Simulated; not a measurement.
How far is PAW off for SrN$_{2}$?

```yaml
crystal:
  lattice:
    - [-1.86783, 1.86783, 3.14130]
    - [1.86783, -1.86783, 3.14130]
    - [1.86783, 1.86783, -3.14130]
  atoms:
    - { symbol: Sr, position: [0.00000, 0.00000, 0.00000] }
    - { symbol: N, position: [0.40240, 0.40240, 0.00000] }
    - { symbol: N, position: [0.59760, 0.59760, 0.00000] }
```

Atom numbers follow the list: Sr1, N2, N3.

The cell comes from COD entry 1534678, which wasn't checked; take it as a given geometry. The listed cell was then made from it by scaling, straining or moving an atom.

Methods: DFT, PBEsol, PAW with the program's default frozen-core files, scalar-relativistic; DFT, PBEsol, all-electron LAPW, scalar-relativistic.

For PAW: a Γ-centred 11×11×11 k mesh, Fermi–Dirac smearing of 0.01 eV, cutoff 420 eV, no spin polarisation; the PAW files were made with PBE, and the program remakes their frozen cores for this functional. LAPW targets a basis error of 0.5 meV/atom. The runs share mesh, smearing and spin set-up. Plane-wave (PAW) pressures include the program's estimate of the Pulay term.

Stress and pressure are positive in compression.

The change that made this cell: equal xx and yy strain of -2 %.

PAW results:

```
             quantity     PAW
       pressure (GPa)    1.82
      stress xx (GPa)    1.69
      stress zz (GPa)    2.08
force on N2, z (eV/Å)  -1.390
```

Task: What does all-electron LAPW give for the same quantities?

Result: 
```
             quantity    LAPW
       pressure (GPa)    1.88
      stress xx (GPa)    1.72
      stress zz (GPa)    2.21
force on N2, z (eV/Å)  -1.422
```

Timing: of two timed runs behind this (inputs of 3 atoms), the shorter took 7.2 s of wall time and the longer 3.2 min, on one thread of Arm Neoverse V2. Launch command: `dft run input.yaml --threads 1 --pin off --max-ram 4096MiB --backend cpu --events-out ev --progress --plain --runs-dir out`. The hosts were shared with other jobs. The program was a development build.
